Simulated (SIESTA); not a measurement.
InP:

```
In P
1.0
     4.16811    0.00000    0.00000
    -2.08406    3.60969    0.00000
     0.00000    0.00000    6.83999
In P
2 2
Direct
  0.33333 0.66667 0.00020
  0.66667 0.33333 0.50020
  0.33333 0.66667 0.37480
  0.66667 0.33333 0.87480
```

Measurements of this composition are mostly on another form, of space group No. 216.

Base run:

* Program: SIESTA 5.4.2
* Functional: vdW-DF-cx
* Potentials or basis: PseudoDojo 0.4 standard (PBE files)
* Basis: DZP (energy shift 0.003 Ry; two zetas on semicore shells)
* Grid cutoff: 500 Ry
* Energy shift: 0.003 Ry
* k mesh: 7 × 7 × 4
* Occupations: fermi-dirac, width 0.05 eV
* Spin: no spin polarisation

Its results: band gap on the k mesh 0.64 eV, direct; pressure 0.4 GPa.

Question: The run is repeated on the same cell with these changes: functional from vdW-DF-cx to AM05; potentials or basis from PseudoDojo 0.4 standard (PBE files) to PseudoDojo 0.4 standard (PBEsol files). What comes out?

Answer: Band gap on the k mesh 0.71 eV, direct; pressure -0.3 GPa.

Caveats: the potentials were made for another functional, which shifts forces and pressure; spin-orbit coupling is left out, which moves the levels of the heavy elements; the basis of atomic orbitals isn't converged, which shifts pressures, moduli and gaps.

Wall-clock times with 4 atoms in the input: AM05 band structure, 52 s; vdW-DF-cx band structure, 71 s. They ran on one thread of Arm Neoverse V2. Launch command of the longer: `siesta < InP.fdf > InP.out 2>&1`. The times give a sense of scale, and aren't a controlled comparison. The hosts were shared with other jobs, which can slow a run.
